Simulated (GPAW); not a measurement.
# GaAs (P6_3mc) in GPAW: further runs

The runs below take GaAs through band structure, with PBE.

All numbers are computed with GPAW 26.7.0; they aren't measurements. Logs are shortened: lines on timing, memory, paths and dates and some standing lists are left out, and cuts for length are marked. The log counts tension as positive stress, the text compression.

## (1) Starting point

It takes space group P6_3mc (No. 186, hexagonal). The conventional cell has a = 3.994 Å, b = 3.994 Å, c = 6.586 Å, α = 90.00°, β = 90.00°, γ = 120.00°. Around As (site symmetry 3m) lie 4 Ga at 2.45 to 2.46 Å. Around Ga (site symmetry 3m) lie 4 As at 2.45 to 2.46 Å.

Measurements of this composition are mostly on another form, of space group No. 216.

## (2) Band structure, PBE

run.py reads:

```python
from ase.dft.bandgap import bandgap
from ase.io import read, write
from gpaw import GPAW

atoms = read('GaAs.cif')

calc = GPAW(mode='lcao',
            h=0.2,
            basis='dzp',
            xc='PBE',
            kpts={'size': (6, 6, 3), 'gamma': True},
            occupations={'name': 'fermi-dirac', 'width': 0.05},
            convergence={'density': 1e-05, 'energy': 1e-05},
            maxiter=150,
            txt='gpaw.txt')
atoms.calc = calc
energy = atoms.get_potential_energy()
forces = atoms.get_forces()
calc.write('gs.gpw')
write('result.traj', atoms)
print(f'Energy: {energy:.6f} eV')
print('Forces (eV/A):')
print(forces.round(4))
print('Fermi level:', round(calc.get_fermi_level(), 4), 'eV')
print(f'Gap: {bandgap(calc)[0]:.4f} eV, direct: {bandgap(calc, direct=True)[0]:.4f} eV')

path = atoms.cell.bandpath('GMKGALHA,LM,KH', npoints=60, eps=1e-4)
bs_calc = calc.fixed_density(kpts=path, symmetry='off', txt='bands.txt')
bs = bs_calc.band_structure()
bs.write('bs.json')
print(f'Gap on the path: {bandgap(bs_calc)[0]:.4f} eV')
```

GaAs.cif reads:

```cif
data_GaAs
_cell_length_a 3.99359044
_cell_length_b 3.99359044
_cell_length_c 6.58610919
_cell_angle_alpha 90.00000000
_cell_angle_beta 90.00000000
_cell_angle_gamma 120.00000000
_space_group_name_H-M_alt 'P6_3mc'
_space_group_name_Hall 'P 6c -2c'
_space_group_IT_number 186
loop_
_space_group_symop_operation_xyz
'x,y,z'
'x-y,x,z+1/2'
'-y,x-y,z'
'-x,-y,z+1/2'
'-x+y,-x,z'
'y,-x+y,z+1/2'
'y,x,z+1/2'
'x,x-y,z'
'x-y,-y,z+1/2'
'-y,-x,z'
'-x,-x+y,z+1/2'
'-x+y,y,z'
loop_
_atom_site_label
_atom_site_type_symbol
_atom_site_symmetry_multiplicity
_atom_site_Wyckoff_symbol
_atom_site_fract_x
_atom_site_fract_y
_atom_site_fract_z
_atom_site_occupancy
As1 As 2 b 0.6666666667 0.3333333333 0.8740159000 1
Ga1 Ga 2 b 0.6666666667 0.3333333333 0.4999841000 1
```

Potentials or basis: GPAW PAW data sets (gpaw-data 1.2.1), lcao:dzp.

Launch:

```
OMP_NUM_THREADS=1 python run.py
```

gpaw.txt:

```text
__  _  _
 | _ |_)|_||  |
 |__||  | ||/\| - 26.7.0

Input parameters:
  mode=LCAO(),
  basis={'default': 'dzp'},
  convergence={'density': 1e-05, 'energy': 1e-05},
  h=0.2,
  kpts=MonkhorstPack(size=(6, 6, 3), gamma=True),
  maxiter=150,
  occupations=Occupations(name='fermi-dirac', width=0.05),
  xc=XC(name='PBE')

        Ga
            As

            Ga
        As

Atoms  # Å, Bohr magnetons
|   | symbol |        x |        y |        z |    initial magnetic moments |
|---|--------|----------|----------|----------|-----------------------------|
| 0 |     As | 1.996795 | 1.152850 | 5.756364 | ( 0.0000,  0.0000,  0.0000) |
| 1 |     As | 0.000000 | 2.305701 | 2.463310 | ( 0.0000,  0.0000,  0.0000) |
| 2 |     Ga | 1.996795 | 1.152850 | 3.292950 | ( 0.0000,  0.0000,  0.0000) |
| 3 |     Ga | 0.000000 | 2.305701 | 6.586004 | ( 0.0000,  0.0000,  0.0000) |

Unit cell  # Å
| periodic |         x |        y |        z |  lengths |     angles |
|----------|-----------|----------|----------|----------|------------|
|      yes |  3.993590 | 0.000000 | 0.000000 | 3.993590 |  90.000000 |
|      yes | -1.996795 | 3.458551 | 0.000000 | 3.993590 |  90.000000 |
|      yes |  0.000000 | 0.000000 | 6.586109 | 6.586109 | 120.000000 |

Number of symmetries: 6
Symmetry operations  # r_c * U_cc + t_c -> r_c
|   | kind |            matrix            |
|---|------|------------------------------|
| 0 |  σ   |  1, 1, 0,  0,-1, 0,  0, 0, 1 |
| 1 |  E   |  1, 0, 0,  0, 1, 0,  0, 0, 1 |
| 2 |  C3  |  0, 1, 0, -1,-1, 0,  0, 0, 1 |
| 3 |  σ   |  0,-1, 0, -1, 0, 0,  0, 0, 1 |
| 4 |  σ   | -1, 0, 0,  1, 1, 0,  0, 0, 1 |
| 5 |  C3  | -1,-1, 0,  1, 0, 0,  0, 0, 1 |

BZ-sampling:
  Number of BZ points: 108
  Number of IBZ points: 17

  Monkhorst-Pack size: [6, 6, 3]
  Monkhorst-Pack shift: [0.08333333333333333, 0.08333333333333333, 0.0]

K-points  # in reciprocal-cell coordinates
|     |                                coordinates |     weight |
|-----|--------------------------------------------|------------|
|   0 | (  0.00000000,   0.00000000,   0.00000000) | 0.00925926 |
|   1 | (  0.00000000,   0.00000000,   0.33333333) | 0.01851852 |
|   2 | (  0.16666667,   0.00000000,  -0.33333333) | 0.05555556 |
|   3 | (  0.16666667,   0.00000000,   0.00000000) | 0.05555556 |
|   4 | (  0.16666667,   0.00000000,   0.33333333) | 0.05555556 |
|   5 | (  0.33333333,  -0.16666667,   0.00000000) | 0.05555556 |
|   6 | (  0.33333333,  -0.16666667,   0.33333333) | 0.11111111 |
|   7 | (  0.33333333,   0.00000000,  -0.33333333) | 0.05555556 |
|   8 | (  0.33333333,   0.00000000,   0.00000000) | 0.05555556 |
|   9 | (  0.33333333,   0.00000000,   0.33333333) | 0.05555556 |
| ... |                                            |            |
|  16 | (  0.50000000,   0.50000000,   0.33333333) | 0.05555556 |

basis functions: 52
Spin-components: 1 (collinear spins)
Bands:           14
Projectors:      20
Spin-degeneracy: 2
Datatype:        <class 'complex'>

Parallelization:
  kpt:    1
  domain: 1
  band:   1

Density:
  Valence electrons: 16.0
  Components: 1
  Grid points: [16 16 32]
  Charge: 0.0  # |e|

Potential:
  Grid points: [16 16 32]

species:
  As:
[... 193 lines left out ...]
    |    d |        |       0.000 |    1.058 |

    LCAO basis set for As:
      Name: dzp
      File: <dir>
      Number of radial functions: 5
      Number of spherical harmonics: 13
        l=0, rc=6.1250 Bohr: 4s-sz confined orbital
        l=1, rc=7.9531 Bohr: 4p-sz confined orbital
        l=0, rc=3.4219 Bohr: 4s-dz split-valence wave
        l=1, rc=4.6094 Bohr: 4p-dz split-valence wave
        l=2, rc=7.9531 Bohr: d-type Gaussian polarization
      Number of RI-basis functions 0

  Ga:
    name:    Gallium
    Z:       31.0
    valence: 3
    core:    28
    charge:  0.0  # [|e|]
    compensation charges:
      type: gauss
      rc: 0.37  # [Å]
      lmax: 2
    cutoffs:
      filter: 2.06  # [Å]
      core: 4.17  # [Å]
    projectors
    | kind |    occ | energy [eV] | rcut [Å] |
    |------|--------|-------------|----------|
    |   4s |  2.000 |      -8.945 |    1.164 |
    |   4p |  1.000 |      -2.580 |    1.164 |
    |    s |        |      18.266 |    1.164 |
    |    p |        |      24.631 |    1.164 |
    |    d |        |       0.000 |    1.164 |

    LCAO basis set for Ga:
      Name: dzp
      File: <dir>
      Number of radial functions: 5
      Number of spherical harmonics: 13
        l=0, rc=7.2656 Bohr: 4s-sz confined orbital
        l=1, rc=10.3438 Bohr: 4p-sz confined orbital
        l=0, rc=4.1406 Bohr: 4s-dz split-valence wave
        l=1, rc=6.0938 Bohr: 4p-dz split-valence wave
        l=2, rc=10.3438 Bohr: d-type Gaussian polarization
      Number of RI-basis functions 0

Reference energy: -228775.290258  # eV

eigensolver:
  <gpaw.new.lcao.eigensolver.LCAOEigensolver object>
density mixing:
  MSR1-Mixer
  Pratt-step length: 0.05
  Maximum mixing coefficient: 0.75
  Old densities: 10
  SVD Regularization: 0.005
  Good broyden scale: 1.0
  Trust region scale: 1.0
  Backstep threshold: 4.0
  History deletion threshold: 6.0
  Fourier metric: weight=20.0, sigma=0.015

occupation numbers:
  Fermi-Dirac:
    width: 0.0500  # eV

FastPoissonSolver using
    Stencil: 8*3+1=25 point O(h^6) finite-difference Laplacian
    FFT axes: [np.int64(0), np.int64(1), np.int64(2)]
    FST axes: []

xc functional:
  name: PBE with 2 nearest neighbor stencil
interpolation: tri-quintic # 5. degree polynomial

convergence criteria:
- Maximum integral of absolute [dens]ity change: 1e-05 electrons / valence electron
- Maximum [total energy] change in last 3 cyles: 1e-05 eV / valence electron
- Maximum integral of absolute [eigenst]ate change: 4e-08 eV^2 / valence electron
maximum number of iterations: 150

SCF iterations
|iter     | |      energy | eigst |  dens |
|---------|-|-------------|-------|-------|
|iter:   1| |  -15.959042 |      c|       |
|iter:   2| |  -15.944891 |      c| -1.00 |
|iter:   3| |  -15.899590 |      c| -1.03 |
|iter:   4| |  -15.901559 |      c| -1.62 |
|iter:   5| |  -15.901605 |      c| -2.26 |
|iter:   6| |  -15.901606c|      c| -3.65 |
|iter:   7| |  -15.901607c|      c| -4.05 |
|iter:   8| |  -15.901607c|      c| -5.09c|

Converged in 8 steps
Energy contributions relative to reference atoms: (reference = -228775.290258)

Energy contributions:
  Kinetic:          65.262340
  Coulomb:         -58.060562
  Zero:              0.094829
  External:          0.000000
  Xc:              -23.198166
  Entropy:          -0.000096
  Spinorbit:         0.000000
  ----------------------------
  Free energy:     -15.901655
  Extrapolated:    -15.901607

dipole moment: (0.000000, -0.000000, 20.782902)  # |e|*Ang

Fermi level: 5.256
Eigenvalues  # (at kpt = [0.000, 0.000, 0.000])
| band index |      eig [eV] | occ [0-2] |
|------------|---------------|-----------|
|          0 |        -7.815 |     2.000 |
|          1 |        -6.193 |     2.000 |
|          2 |        -1.742 |     2.000 |
|          3 |         3.715 |     2.000 |
|          4 |         3.715 |     2.000 |
|          5 |         4.797 |     2.000 |
|          6 |         4.981 |     1.992 |
|          7 |         4.981 |     1.992 |
|          8 |         5.495 |     0.017 |
|          9 |         5.745 |     0.000 |
|         10 |         8.558 |     0.000 |
|         11 |         8.559 |     0.000 |
|         12 |         8.981 |     0.000 |
|         13 |        10.612 |     0.000 |

Gap: 0.514 eV
Transition (v -> c):
  (s=0, k=0, n=7, [0.00, 0.00, 0.00]) -> (s=0, k=0, n=8, [0.00, 0.00, 0.00])
No difference between direct/indirect transitions

Forces  # eV/Ang
|       x |       y |        z |
|---------|---------|----------|
| 0.00000 | 0.00000 | -0.02902 |  # As   0
| 0.00000 | 0.00000 | -0.02902 |  # As   1
| 0.00000 | 0.00000 |  0.03335 |  # Ga   2
| 0.00000 | 0.00000 |  0.03335 |  # Ga   3

# Writing to gs.gpw (mode='')
```

Wall time 51 s (1 thread of Arm Neoverse V2, shared host); peak memory 0.21 GiB.

Results:

- Free energy: -15.9017 eV
- Largest force: 0.033 eV/Å
- Band gap on the k mesh: 0.51 eV, direct
- Band gap along the path: 0.51 eV, direct

Forces on the atoms (eV/Å):
```
As   0.000  0.000 -0.029
As   0.000  0.000 -0.029
Ga   0.000  0.000  0.033
Ga   0.000  0.000  0.033
```

Levels at the corners of the path, in eV from the valence-band top:
```tsv
point	band 4	band 5	band 6	band 7	band 8	band 9	band 10	band 11	band 12	band 13
Γ	-1.27	-1.27	-0.18	0.00	0.00	0.51	0.76	3.58	3.58	4.00
M	-5.86	-4.13	-2.74	-2.44	-1.24	1.41	2.36	4.02	4.93	5.65
K	-6.30	-4.56	-3.09	-3.09	-2.84	2.36	4.84	4.84	6.45	6.45
Γ	-1.27	-1.27	-0.18	0.00	0.00	0.51	0.76	3.58	3.58	4.00
A	-4.29	-0.72	-0.72	-0.72	-0.72	1.50	1.50	4.53	4.53	4.53
L	-6.75	-2.22	-2.22	-2.11	-2.11	1.36	1.36	3.10	3.10	7.17
H	-6.74	-3.87	-3.87	-1.77	-1.77	2.11	2.11	5.15	5.15	6.43
A	-4.29	-0.72	-0.72	-0.72	-0.72	1.50	1.50	4.53	4.53	4.53
L	-6.75	-2.22	-2.22	-2.11	-2.11	1.36	1.36	3.10	3.10	7.17
M	-5.86	-4.13	-2.74	-2.44	-1.24	1.41	2.36	4.02	4.93	5.65
K	-6.30	-4.56	-3.09	-3.09	-2.84	2.36	4.84	4.84	6.45	6.45
H	-6.74	-3.87	-3.87	-1.77	-1.77	2.11	2.11	5.15	5.15	6.43
```

Caveat: the real-space grid adds noise to forces; the basis of atomic orbitals isn't converged, which shifts pressures, moduli and gaps.

## (3) Band structure, PBE

run.py, as its differences from that of step 2:

```diff
@@ -8,3 +8,3 @@
             h=0.2,
-            basis='dzp',
+            basis='szp(dzp)',
             xc='PBE',
@@ -26,3 +26,3 @@
 
-path = atoms.cell.bandpath('GMKGALHA,LM,KH', npoints=60, eps=1e-4)
+path = atoms.cell.bandpath('GMKGALHA,LM,KH', npoints=80, eps=1e-4)
 bs_calc = calc.fixed_density(kpts=path, symmetry='off', txt='bands.txt')
```

GaAs.cif is that of step 2.

Potentials or basis: GPAW PAW data sets (gpaw-data 1.2.1), lcao:szp(dzp).

Launch:

```
OMP_NUM_THREADS=1 python run.py
```

gpaw.txt:

```text
__  _  _
 | _ |_)|_||  |
 |__||  | ||/\| - 26.7.0

Input parameters:
  mode=LCAO(),
  basis={'default': 'szp(dzp)'},
  convergence={'density': 1e-05, 'energy': 1e-05},
  h=0.2,
  kpts=MonkhorstPack(size=(6, 6, 3), gamma=True),
  maxiter=150,
  occupations=Occupations(name='fermi-dirac', width=0.05),
  xc=XC(name='PBE')

        Ga
            As

            Ga
        As

Atoms  # Å, Bohr magnetons
|   | symbol |        x |        y |        z |    initial magnetic moments |
|---|--------|----------|----------|----------|-----------------------------|
| 0 |     As | 1.996795 | 1.152850 | 5.756364 | ( 0.0000,  0.0000,  0.0000) |
| 1 |     As | 0.000000 | 2.305701 | 2.463310 | ( 0.0000,  0.0000,  0.0000) |
| 2 |     Ga | 1.996795 | 1.152850 | 3.292950 | ( 0.0000,  0.0000,  0.0000) |
| 3 |     Ga | 0.000000 | 2.305701 | 6.586004 | ( 0.0000,  0.0000,  0.0000) |

Unit cell  # Å
| periodic |         x |        y |        z |  lengths |     angles |
|----------|-----------|----------|----------|----------|------------|
|      yes |  3.993590 | 0.000000 | 0.000000 | 3.993590 |  90.000000 |
|      yes | -1.996795 | 3.458551 | 0.000000 | 3.993590 |  90.000000 |
|      yes |  0.000000 | 0.000000 | 6.586109 | 6.586109 | 120.000000 |

Number of symmetries: 6
Symmetry operations  # r_c * U_cc + t_c -> r_c
|   | kind |            matrix            |
|---|------|------------------------------|
| 0 |  σ   |  1, 1, 0,  0,-1, 0,  0, 0, 1 |
| 1 |  E   |  1, 0, 0,  0, 1, 0,  0, 0, 1 |
| 2 |  C3  |  0, 1, 0, -1,-1, 0,  0, 0, 1 |
| 3 |  σ   |  0,-1, 0, -1, 0, 0,  0, 0, 1 |
[... 311 lines left out ...]
convergence criteria:
- Maximum integral of absolute [dens]ity change: 1e-05 electrons / valence electron
- Maximum [total energy] change in last 3 cyles: 1e-05 eV / valence electron
- Maximum integral of absolute [eigenst]ate change: 4e-08 eV^2 / valence electron
maximum number of iterations: 150

SCF iterations
|iter     | |      energy | eigst |  dens |
|---------|-|-------------|-------|-------|
|iter:   1| |  -15.399080 |      c|       |
|iter:   2| |  -15.380577 |      c| -1.01 |
|iter:   3| |  -15.292330 |      c| -1.03 |
|iter:   4| |  -15.291301 |      c| -1.61 |
|iter:   5| |  -15.291269 |      c| -2.30 |
|iter:   6| |  -15.291264c|      c| -3.34 |
|iter:   7| |  -15.291264c|      c| -4.44 |
|iter:   8| |  -15.291264c|      c| -5.70c|

Converged in 8 steps
Energy contributions relative to reference atoms: (reference = -228775.290258)

Energy contributions:
  Kinetic:          33.960398
  Coulomb:         -29.446276
  Zero:              0.099425
  External:          0.000000
  Xc:              -19.904751
  Entropy:          -0.000121
  Spinorbit:         0.000000
  ----------------------------
  Free energy:     -15.291324
  Extrapolated:    -15.291264

dipole moment: (-0.000000, 0.000000, 20.902794)  # |e|*Ang

Fermi level: 4.997
Eigenvalues  # (at kpt = [0.000, 0.000, 0.000])
| band index |      eig [eV] | occ [0-2] |
|------------|---------------|-----------|
|          0 |        -8.048 |     2.000 |
|          1 |        -6.427 |     2.000 |
|          2 |        -1.852 |     2.000 |
|          3 |         3.502 |     2.000 |
|          4 |         3.502 |     2.000 |
|          5 |         4.559 |     2.000 |
|          6 |         4.737 |     1.989 |
|          7 |         4.737 |     1.989 |
|          8 |         5.222 |     0.022 |
|          9 |         5.563 |     0.000 |
|         10 |         8.464 |     0.000 |
|         11 |         8.465 |     0.000 |
|         12 |         8.840 |     0.000 |
|         13 |        10.527 |     0.000 |

Gap: 0.485 eV
Transition (v -> c):
  (s=0, k=0, n=7, [0.00, 0.00, 0.00]) -> (s=0, k=0, n=8, [0.00, 0.00, 0.00])
No difference between direct/indirect transitions

Forces  # eV/Ang
|        x |        y |        z |
|----------|----------|----------|
| -0.00000 |  0.00000 | -0.03864 |  # As   0
|  0.00000 | -0.00000 | -0.03864 |  # As   1
| -0.00000 |  0.00000 |  0.04065 |  # Ga   2
|  0.00000 | -0.00000 |  0.04065 |  # Ga   3

# Writing to gs.gpw (mode='')
```

stdout:

```text
Energy: -15.291264 eV
Forces (eV/A):
[[-0.      0.     -0.0386]
 [ 0.     -0.     -0.0386]
 [-0.      0.      0.0407]
 [ 0.     -0.      0.0407]]
Fermi level: 4.9975 eV
Gap: 0.4847 eV, direct: 0.4847 eV
Gap on the path: 0.4847 eV
```

bands.txt:

```text
convergence criteria:
- Maximum integral of absolute [eigenst]ate change: 4e-08 eV^2 / valence electron
maximum number of iterations: 150

SCF iterations
|iter     | |      energy | eigst |  dens |
|---------|-|-------------|-------|-------|
|iter:   1| |             |      c|       |
[... 80 lines left out ...]
         [0.5       , 0.        , 0.16666667],
         [0.5       , 0.        , 0.08333333],
         [0.5       , 0.        , 0.        ],
         [0.33333333, 0.33333333, 0.        ],
         [0.33333333, 0.33333333, 0.08333333],
         [0.33333333, 0.33333333, 0.16666667],
         [0.33333333, 0.33333333, 0.25      ],
         [0.33333333, 0.33333333, 0.33333333],
         [0.33333333, 0.33333333, 0.41666667],
         [0.33333333, 0.33333333, 0.5       ]])),
  maxiter=150,
  occupations=Occupations(name='fermi-dirac', width=0.05),
  symmetry=Symmetry(point_group=False, time_reversal=False),
  xc=XC(name='PBE')
```

It took 42 s on 1 thread of Arm Neoverse V2, shared host; peak memory 0.19 GiB.

The run converged, but some of its settings lie outside the range that counts as converged, so its numbers aren't taken as properties of the crystal.

What came out:

* Free energy: -15.2913 eV
* Largest force: 0.041 eV/Å
* Band gap on the k mesh: 0.48 eV, direct
* Band gap along the path: 0.48 eV, direct

Caveat: the real-space grid adds noise to forces; the basis of atomic orbitals isn't converged, which shifts pressures, moduli and gaps.
